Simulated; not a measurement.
# MnPd (P4/mmm): further runs

One crystal, MnPd, is run at these levels: revPBE, BLYP, PBE; tasks: relaxation of cell and atoms, single point.

All numbers are computed with an electronic-structure code; they aren't measurements. Logs are shortened: lines on timing, memory, paths and dates and some standing lists are left out, and cuts for length are marked.

## (1) The crystal as given

It takes space group P4/mmm (No. 123, tetragonal). Conventional cell: a = 2.877 Å, b = 2.877 Å, c = 3.585 Å, α = 90.00°, β = 90.00°, γ = 90.00°. Around Pd (site symmetry 4/mmm) lie 8 Mn at 2.71 Å and 4 Pd at 2.88 Å. Around Mn (site symmetry 4/mmm) lie 8 Pd at 2.71 Å and 4 Mn at 2.88 Å.

## (2) Relaxation of cell and atoms, revPBE, collinear spin, ferromagnetic start

input.yaml

```yaml
crystal:
  lattice:
    - [2.877, 0.0, 0.0]
    - [0.0, 2.877, 0.0]
    - [0.0, 0.0, 3.585]
  atoms:
    - { symbol: Pd, position: [0.5, 0.5, 0.5] }
    - { symbol: Mn, position: [0.0, 0.0, 0.0], spin: 4.0 }
hamiltonian:
  xc: revpbe
  pseudopotentials: { kind: paw }
magnetization:
  spin_polarized: true
kpoints:
  mp_grid: { grid: [9, 9, 8] }
scf:
  occupations: { method: fermi_dirac, width: 0.05 }
output:
  forces: true
  stress: true
  write_density: true
  write_potential: true
  elf: true
  volumetric_format: npy
relax:
  f_tol: 0.01
  max_steps: 40
  cell: { stress_tol: 0.05 }
```

Potentials or basis: built-in PAW.

The run is started by

```console
dft run input.yaml --threads 2 --pin off --max-ram 5632MiB --backend cpu --events-out ev --progress --plain --runs-dir out
```

Output:

```text
Warning: RAYON_NUM_THREADS=2 ignored (pool sized by the plan → 2); use --threads N
Engine: dft, x86_64-unknown-linux-gnu
Pseudopotentials: kind: paw
Pseudopotential: Pd, paw, valence charge 18, recommended cutoff 420 eV (normal), Pd.paw
Pseudopotential: Mn, paw, valence charge 15, recommended cutoff 420 eV (normal), Mn.paw
Functional definition: revPBE
  parameter kappa = 1.245
  parameter beta = 0.06672455060314922
  exchange = pbe_x(kappa = kappa, mu = beta*pi^2/3)
  correlation = pbe_c(beta = beta)
Crystal: 2 atoms, lattice volume = 29.674 Å³
Basis set: ecut = 420 eV, 575 PW (Γ), exchange–correlation on 40×40×48 points (8 copies of the dense FFT grid, shifted against one another)
Bands: 23, of which v1, the nominal top of the filled ones, is band 17 counted from 1 (16 counted from 0)
Symmetry: 16 space group operations
Space group: P4/mmm (ITA 123), of the structure as read, at distance tolerance 3.1e-5 Å
Magnetic group: BNS 123.339 (UNI 999), of the structure as read, at distance tolerance 3.1e-5 Å
k-points: 75 of 648
Non-local potential: Pd, projectors of the file, l = 0: 2, l = 1: 2, l = 2: 2, l = 3: 1
Non-local potential: Mn, projectors of the file, l = 0: 3, l = 1: 2, l = 2: 3, l = 3: 1
PAW form: soft (Blöchl's): semilocal exchange-correlation on the pseudo side does not see the compensation charge
PAW frozen core: Pd, regenerated for the run's functional, and the local potential with it (the file was generated under x = pbe(κ = 0.804, μ = 0.2195149727645171), c = pbe(β = 0.06672455060314922))
PAW frozen core: Mn, regenerated for the run's functional, and the local potential with it (the file was generated under x = pbe(κ = 0.804, μ = 0.2195149727645171), c = pbe(β = 0.06672455060314922))
PAW one-centre angular grid: Pd, 590 points (default); XC on 64 Gauss nodes
PAW one-centre angular grid: Mn, 590 points (default); XC on 64 Gauss nodes
Initial density: superposition of atomic densities (chi_scale 0.1, normalization cell)
Starting moments: Σ|m| = 4 μB on 1 of 2 sites
Initial wavefunctions: pseudopotential atomic-orbital guess
Functional: x = revpbe(κ = 1.245, μ = 0.2195149727645171), c = pbe(β = 0.06672455060314922)
SCF iter   1: F=—  HF=-10882.632513 eV  |F-HF|=—  |Δ(HF+E_count)|=         —  Δρ=1.24e-1 (↑9.49e-2 ↓1.24e-1)  dr2=2.05e1  dr2_m=8.64e-2  M=3.941 μB ∫|m|=4.001 μB  β_m=0.30  ethr=3.10e-3  ⟨swp⟩=5.0  Hψ=13124  notcnv=0
Mixer restart at iter 1: flushing history
preconditioner: auto → none  [metal: Δε(μ)=0.013 eV  Ē_g=8.345 eV  σ=0.050 eV  W_gap=0.06  n_scr=6 (ndim 8)  ℏωp=28.1 eV  f_vac=0.000  D(μ)=2.54/eV (n_scr^D=28)  sad-step TF]
SCF iter   2: F=—  HF=-10881.134910 eV  |F-HF|=—  |Δ(HF+E_count)|=    1.50e0  Δρ=5.20e-2 (↑2.60e-2 ↓5.20e-2)  dr2=2.49e0  dr2_m=9.16e-2  M=4.221 μB ∫|m|=4.273 μB  β_m=0.37  ethr=3.10e-3  ⟨swp⟩=2.9  Hψ=7771  notcnv=0  defer=134
SCF iter   3: F=—  HF=-10880.882682 eV  |F-HF|=—  |Δ(HF+E_count)|=   2.52e-1  Δρ=2.08e-2 (↑2.08e-2 ↓1.53e-2)  dr2=1.10e-1  dr2_m=5.04e-2  M=4.319 μB ∫|m|=4.385 μB  β_m=0.51  ethr=3.10e-3  ⟨swp⟩=2.2  Hψ=5880  notcnv=0  defer=157
SCF iter   4: F=—  HF=-10880.914912 eV  |F-HF|=—  |Δ(HF+E_count)|=         —  Δρ=1.28e-2 (↑5.56e-3 ↓1.28e-2)  dr2=3.45e-2  dr2_m=1.46e-2  M=4.380 μB ∫|m|=4.461 μB  β_m=0.51  ethr=3.33e-4  ⟨swp⟩=2.6  Hψ=7082  notcnv=0  defer=167
Mixer restart at iter 4: flushing history
SCF iter   5: F=—  HF=-10880.922989 eV  |F-HF|=—  |Δ(HF+E_count)|=   8.08e-3  Δρ=1.22e-2 (↑1.22e-2 ↓3.62e-3)  dr2=2.40e-2  dr2_m=1.50e-2  M=4.393 μB ∫|m|=4.485 μB  β_m=0.49  ethr=1.05e-4  ⟨swp⟩=2.5  Hψ=7090  notcnv=0  defer=170
SCF iter   6: F=—  HF=-10880.917841 eV  |F-HF|=—  |Δ(HF+E_count)|=   5.15e-3  Δρ=5.26e-3 (↑2.94e-3 ↓5.26e-3)  dr2=9.81e-3  dr2_m=2.79e-3  M=4.390 μB ∫|m|=4.482 μB  β_m=0.53  ethr=7.26e-5  ⟨swp⟩=2.3  Hψ=6279  notcnv=0  defer=171
SCF iter   7: F=—  HF=-10880.923503 eV  |F-HF|=—  |Δ(HF+E_count)|=   5.66e-3  Δρ=3.13e-3 (↑1.50e-3 ↓3.13e-3)  dr2=6.01e-3  dr2_m=3.52e-4  M=4.388 μB ∫|m|=4.486 μB  β_m=0.42  ethr=2.97e-5  ⟨swp⟩=2.0  Hψ=6548  notcnv=0  defer=172
SCF iter   8: F=—  HF=-10880.922046 eV  |F-HF|=—  |Δ(HF+E_count)|=   1.46e-3  Δρ=6.79e-4 (↑3.96e-4 ↓6.79e-4)  dr2=1.10e-4  dr2_m=4.45e-5  M=4.391 μB ∫|m|=4.492 μB  β_m=0.60  ethr=1.82e-5  ⟨swp⟩=2.1  Hψ=5293  notcnv=0  defer=172
SCF iter   9: F=—  HF=-10880.922077 eV  |F-HF|=—  |Δ(HF+E_count)|=   3.06e-5  Δρ=1.34e-4 (↑1.12e-4 ↓1.34e-4)  dr2=3.81e-6  dr2_m=2.78e-6  M=4.392 μB ∫|m|=4.494 μB  β_m=0.78  ethr=3.35e-7  ⟨swp⟩=2.3  Hψ=5318  notcnv=0  defer=172
[... 76 lines left out ...]
SCF iter   1: F=—  HF=-10880.979121 eV  |F-HF|=—  |Δ(HF+E_count)|=         —  Δρ=1.81e-4 (↑1.61e-4 ↓1.81e-4)  dr2=2.72e-6  dr2_m=6.26e-7  M=4.471 μB ∫|m|=4.561 μB  β_m=0.65  ethr=2.14e-8  ⟨swp⟩=3.0  Hψ=23752  notcnv=0
SCF iter   2: F=—  HF=-10880.979204 eV  |F-HF|=—  |Δ(HF+E_count)|=   8.29e-5  Δρ=6.91e-5 (↑6.91e-5 ↓6.45e-5)  dr2=1.38e-6  dr2_m=1.66e-7  M=4.471 μB ∫|m|=4.561 μB  β_m=0.46  ethr=8.23e-9  ⟨swp⟩=2.5  Hψ=5621  notcnv=0
SCF iter   3: F=—  HF=-10880.979210 eV  |F-HF|=—  |Δ(HF+E_count)|=   5.71e-6  Δρ=4.53e-5 (↑4.07e-5 ↓4.53e-5)  dr2=1.03e-7  dr2_m=4.41e-8  M=4.471 μB ∫|m|=4.561 μB  β_m=0.52  ethr=4.20e-9  ⟨swp⟩=2.0  Hψ=4919  notcnv=0
SCF iter   4: F=—  HF=-10880.979216 eV  |F-HF|=—  |Δ(HF+E_count)|=   6.01e-6  Δρ=1.36e-5 (↑1.34e-5 ↓1.36e-5)  dr2=3.36e-8  dr2_m=9.08e-9  M=4.471 μB ∫|m|=4.561 μB  β_m=0.55  ethr=3.11e-10  ⟨swp⟩=2.0  Hψ=5779  notcnv=0
SCF iter   5: F=—  HF=-10880.979216 eV  |F-HF|=—  |Δ(HF+E_count)|=   6.58e-7  Δρ=6.41e-6 (↑2.91e-6 ↓6.41e-6)  dr2=2.07e-8  dr2_m=2.35e-9  M=4.471 μB ∫|m|=4.561 μB  β_m=0.66  ethr=1.02e-10  ⟨swp⟩=2.0  Hψ=4773  notcnv=0
SCF iter   6: F=—  HF=-10880.979216 eV  |F-HF|=—  |Δ(HF+E_count)|=   1.13e-7  Δρ=2.30e-6 (↑1.25e-6 ↓2.30e-6)  dr2=1.77e-9  dr2_m=6.49e-10  M=4.471 μB ∫|m|=4.561 μB  β_m=0.83  ethr=6.27e-11  ⟨swp⟩=2.0  Hψ=5651  notcnv=0
SCF iter   7: F=—  HF=-10880.979213 eV  |F-HF|=—  |Δ(HF+E_count)|=   3.62e-6  Δρ=3.81e-7 (↑3.81e-7 ↓1.70e-7)  dr2=2.82e-11  dr2_m=1.37e-11  M=4.471 μB ∫|m|=4.561 μB  β_m=0.85  ethr=5.35e-12  ⟨swp⟩=2.0  Hψ=5747  notcnv=0
SCF iter   8: F=—  HF=-10880.979213 eV  |F-HF|=—  |Δ(HF+E_count)|=  2.55e-11  Δρ=6.16e-8 (↑6.16e-8 ↓3.93e-8)  dr2=2.50e-12  dr2_m=2.10e-13  M=4.471 μB ∫|m|=4.561 μB  β_m=0.84  ethr=1.00e-12  ⟨swp⟩=1.0  Hψ=3450  notcnv=0
SCF iter   9: F=-10880.979213 eV  HF=-10880.979213 eV  |F-HF|=0.00e0  |Δ(HF+E_count)|=  7.28e-12  Δρ=3.81e-8 (↑3.81e-8 ↓3.41e-8)  dr2=1.40e-12  dr2_m=1.38e-14  M=4.471 μB ∫|m|=4.561 μB  ethr=1.00e-12  ⟨swp⟩=3.1  Hψ=12491  notcnv=0
SCF 7 converged in 9 iterations: F = -10880.979213 eV  dr2 = 1.40e-12
relax step   7: F+E_penalty+E_count = -10880.97921286 eV  Δ(F+E_penalty+E_count) = -7.108e-4 eV  max|allowed force component| = 5.364e-29 eV/Å  Δτ_max = 0.0000 Å  P = +0.010 GPa  Ω = 31.105 Å³  stress off target by 1.92e-2 GPa  SCF on the basis re-selected at this cell (its energy is not comparable with the rows above)  (9 SCF iters)
basis re-selected at this cell: Δ(F+E_penalty+E_count) = -7.108e-4 eV, ΔP = +0.011 GPa vs the last step (what re-selecting the basis moved, of the pressure what is left beyond the Pulay correction that the steps carried, after the strain that the cell walked since its last selection, with what the two solves' SCF thresholds leave and, on support functions, any second-order correction that the steps lacked; it is no measure of the basis error at this ecutwfc). The dense FFT grid was sized anew with the basis: this SCF ran on 24×24×24 points, the steps before it on 20×20×24, so part of this shift can come from that change (see relax.cell in the input reference). This SCF's stress stands 1.92e-2 GPa from its target on what of the cell is left free (relax.cell.stress_tol is 5.00e-2 GPa) and its largest allowed force component is 5.36e-29 eV/Å (relax.f_tol is 1.00e-2 eV/Å): within both
SCF converged after 9 iterations
Magnetization: 4.4709 μB (18.7354 up, 14.2646 down)
Absolute magnetization: 4.5613 μB (∫|ρ↑−ρ↓|, with the PAW one-centre terms)
Spin contamination: 0.0917 ħ² per cell (⟨S²⟩ above its minimum at these occupations)
Per-site moments (μB) at R_I (Å): [(0.34699153097387053, 1.1273360738118878), (4.0062399170112695, 1.1273360738118878)]
Free energy (F): -10880.979213 eV
Harris-Foulkes:  -10880.979213 eV  (|F-HF|=0.00e0)
Internal energy: -10880.973121 eV  (E = F + TS)
E sigma→0 (E₀):  -10880.976167 eV
Entropy (-TS):   -0.006092 eV (-3.046 meV/atom)
Fermi energy:    16.705983 eV
--- Per-component energies (eV) ---
  E_band       = -419.022571
  E_kinetic    = 812.744075
  E_local      = -3806.608045  (includes V_loc(G=0)·N_el)
  E_nonlocal   = 464.384778
  E_hartree    = 1549.475450
  E_xc         = -280.722306
  E_vxc        = -354.400503  (∫ρ·V_xc dr)
  E_paw        = -5063.542790  (= ΣΔE_a)
  E_vpaw       = -634.093911  (= ΣTr[D̂ρ^β])
  E_aug_tail   = 0.000228  (compensation charges beyond the density's cutoff)
  E_ewald      = -4556.590818
  E_core_change = -0.113693  (= ΣΔE_core)
  E_smearing   = -0.006092  (= −TS)
  E_closure    = -0.000000  (closes the sum)
  Σ components = -10880.979213   (vs F -10880.979213, Δ=0.00e0)
--- Forces (eV/Å), atoms counted from 1 ---
  atom   1  Pd     0.00000000    -0.00000000     0.00000000
  atom   2  Mn     0.00000000     0.00000000     0.00000000
  max |Σ_I F_I| component: 9.47e-29 eV/Å
--- Stress (GPa, compression-positive) ---
        0.019189       0.000000       0.000000
        0.000000       0.019189       0.000000
        0.000000       0.000000      -0.008917
  P = ⅓ Tr σ = 0.0098 GPa (0.098 kbar)
--- Band table (eV; the first three rows and the last of 150) ---
  k-point 0 ↑: bands = ["-68.1126", "-64.7864", "-33.8577", "-33.8275", "-33.8275", "-33.4423", "-33.4423", "-33.4252", "8.8425", "11.4087", "11.4955", "13.3291", "13.3291", "13.8990", "14.3865", "15.0161", "15.6229", "15.8007", "15.8007", "21.7850", "25.4151", "25.4151", "28.4684"]
  k-point 1 ↑: bands = ["-68.1124", "-64.7864", "-33.8555", "-33.8246", "-33.8246", "-33.4450", "-33.4450", "-33.4318", "9.0741", "11.5076", "11.5877", "13.3685", "13.3685", "13.9595", "14.2679", "14.9960", "15.5515", "15.6123", "15.6123", "20.5951", "25.8667", "25.8667", "29.8144"]
  k-point 2 ↑: bands = ["-68.1120", "-64.7863", "-33.8497", "-33.8174", "-33.8174", "-33.4519", "-33.4519", "-33.4483", "9.7365", "11.7472", "11.8518", "13.4937", "13.4937", "13.9400", "14.1338", "14.9409", "15.1560", "15.1560", "15.3511", "18.4336", "27.1001", "27.1001", "30.8904"]
  k-point 74 ↓: bands = ["-67.7851", "-60.4283", "-33.5517", "-33.5514", "-33.5181", "-29.2170", "-29.2167", "-29.1718", "12.4514", "12.6768", "12.7316", "15.1638", "15.3426", "15.7664", "15.9923", "16.4856", "19.0060", "19.3098", "23.3239", "23.3444", "24.6651", "24.7491", "25.1850"]
--- Relaxed structure (6 steps of the walk, 6 accepted, 1 SCFs on fresh bases) ---
  F+E_penalty+E_count = -10880.97921286 eV   max|allowed force component| = 5.364e-29 eV/Å   (the final SCF, on the basis selected at the relaxed cell)
  cell:  # Å, volume = 31.1051 Å³
    - [3.0189544498959986, -6.935254877224674e-34, 0.0]
    - [-6.935254877224674e-34, 3.0189544498959986, 0.0]
    - [0.0, 0.0, 3.412855606564341]
  atoms:
    - { symbol: Pd, position: [0.5000000000000001, 0.5000000000000001, 0.49999999999999994] }
    - { symbol: Mn, position: [0.0, 8.890774095896065e-36, 0.0] }
```

Run time: 13 s. Hardware: 2 threads of Intel Xeon 6975P-C (Granite Rapids), shared host; peak memory 0.45 GiB.

Results:

```yaml
Free_energy: -10880.9792 eV
Relaxed_volume: 15.55 Å³/atom
Relaxed_cell: a = 3.019 Å, b = 3.019 Å, c = 3.413 Å, α = 90.00°, β = 90.00°, γ = 90.00°
Space_group_after_relaxing_to_0.05_Å: P4/mmm (No. 123)
Energy_gained_by_relaxing: 28.6 meV/atom
Ionic_steps: 7
Pressure_after_relaxing: 0.0 GPa
Band_gap_on_the_k_mesh: none (metal or under the smearing width)
Net_moment: 4.47 μB per cell
Absolute_moment: 4.56 μB per cell
Site_moments: Pd +0.35; Mn +4.01 μB
```

Step by step:
```csv
step,energy change (eV),largest force (eV/Å),volume (Å³)
1,0.0000,0.0000,29.67
2,-0.0487,0.0000,31.58
3,-0.0544,0.0000,31.26
4,-0.0562,0.0000,31.09
5,-0.0564,0.0000,31.11
6,-0.0564,0.0000,31.11
7,-0.0572,0.0000,31.11
```

Final structure:
```yaml
crystal:
  lattice:
    - [3.01895, 0.00000, 0.00000]
    - [0.00000, 3.01895, 0.00000]
    - [0.00000, 0.00000, 3.41286]
  atoms:
    - { symbol: Pd, position: [0.50000, 0.50000, 0.50000] }
    - { symbol: Mn, position: [0.00000, 0.00000, 0.00000] }
```

Caveat: the plane-wave basis is chosen anew once the cell has moved, so the energies of steps on either side of that aren't comparable; the PAW data sets come from PBE, with cores solved anew for the run's functional, which leaves a small shift of forces and pressure. revPBE gives volumes clearly too large for solids.

(Part 1 of 2 ends here.)
